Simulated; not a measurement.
**VO2F: 51V NMR of the central transition**

Cell: a computed structure from the Materials Project (it need not be an observed phase), taken as it stands.

```cif
data_VO2F
_symmetry_space_group_name_H-M 'P3_1'
_symmetry_Int_Tables_number 144
_cell_length_a 5.1186
_cell_length_b 5.1186
_cell_length_c 12.7775
_cell_angle_alpha 90.000
_cell_angle_beta 90.000
_cell_angle_gamma 120.000
loop_
_atom_site_label
_atom_site_type_symbol
_atom_site_symmetry_multiplicity
_atom_site_Wyckoff_symbol
_atom_site_fract_x
_atom_site_fract_y
_atom_site_fract_z
V1 V 3 a 0.3048 0.9329 0.5028
V2 V 3 a 0.3234 0.0377 0.0028
O7 O 3 a 0.3369 0.5837 0.2476
O9 O 3 a 0.5816 0.9049 0.0804
O10 O 3 a 0.6705 0.1035 0.4157
O15 O 3 a 0.9212 0.0106 0.2509
F19 F 3 a 0.7645 0.4257 0.2481
F21 F 3 a 0.7377 0.9873 0.7516
```

One atom of each set is listed.

Level of theory: DFT, r2SCAN, plane waves and PAW, scalar-relativistic, 500 eV cutoff, Γ-centred 5×5×2 k-points, Fermi–Dirac smearing 0.02 eV.

51V has I = 7/2 and Q = -52.00 mb (Pyykkö 2018); at 35.2 T its Larmor frequency is ν₀ = 394.7 MHz. Only the quadrupole interaction is simulated: positions count from each site's isotropic chemical shift, and J coupling is left out, as are shift anisotropy and dipolar coupling, which fast spinning averages.

Simulated pattern of one V site (fast magic-angle spinning, Gaussian broadening 0.02 kHz):

offset (kHz), height and a bar:
```
  -0.8563          0 
  -0.8171          4 #
  -0.7780         13 ####
  -0.7388         18 #####
  -0.6997         19 ######
  -0.6605         20 ######
  -0.6214         22 #######
  -0.5822         24 #######
  -0.5431         26 ########
  -0.5039         29 #########
  -0.4648         46 ##############
  -0.4256         94 ############################
  -0.3865        100 ##############################
  -0.3473         78 ########################
  -0.3082         57 #################
  -0.2691         48 ##############
  -0.2299         42 #############
  -0.1908         37 ###########
  -0.1516         34 ##########
  -0.1125         32 #########
  -0.0733         30 #########
  -0.0342         28 ########
   0.0050          9 ###
   0.0441          0
```

Question: Which |C_Q| and η does the pattern imply?

Answer: The pattern spans 0.815 kHz before broadening and its centre of gravity is at -0.365 kHz, which fixes P_Q; the places of the horns and steps fix η. That gives P_Q = 7.52 MHz, |C_Q| = 6.67 MHz and η = 0.90, the values that the calculation gives site V2 (4 O at 1.66–2.09 Å, 2 F at 1.86–1.88 Å). The other sites have |C_Q| = 5.90 MHz. The sign of C_Q can't be read from the pattern.

The largest force is 0.8 eV/Å, so the atoms aren't at the calculated equilibrium and relaxing them would move these values.

A run of the calculation behind this (24 atoms in its input) took 2.6 min on one thread of Arm Neoverse V1. Command: `dft run input.yaml --threads 1 --pin off --max-ram 2560MiB --backend cpu --events-out ev --progress --plain --runs-dir out`. The host was shared, and the program was a development build.
